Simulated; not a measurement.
The system is InTe.

```
CELL_PARAMETERS angstrom
0.00000 3.08000 3.08000
3.08000 0.00000 3.08000
3.08000 3.08000 0.00000
ATOMIC_POSITIONS crystal
Te 0.50000 0.50000 0.50000
In 0.00000 0.00000 0.00000
```

Base run:

* Program: an electronic-structure code
* Functional: LDA
* Potentials or basis: built-in PAW
* Cutoff: 420 eV (not typed: the program's choice for these potentials)
* k mesh: 8 × 8 × 8
* Occupations: fermi-dirac, width 0.05 eV
* Spin: no spin polarisation

Its results: band gap on the k mesh none (metal or under the smearing width); pressure -1.3 GPa.

Task: The run is repeated on the same cell with these changes: functional from LDA to PBEsol. What comes out?

Result: Band gap on the k mesh none (metal or under the smearing width); pressure 0.1 GPa.

PBEsol binds less tightly than LDA, so the same cell stands under more pressure.

Caveats: spin-orbit coupling is left out, which moves the levels of the heavy elements; the PAW data sets come from PBE, with cores solved anew for the run's functional, which leaves a small shift of forces and pressure.

Wall time of the runs with 2 atoms in the input: PBEsol band structure, 2.7 s; LDA band structure, 3.6 s. They ran on 2 threads of Arm Neoverse V1. The times give a sense of scale, and aren't a controlled comparison. The hosts were shared with other jobs. The program was a development build.
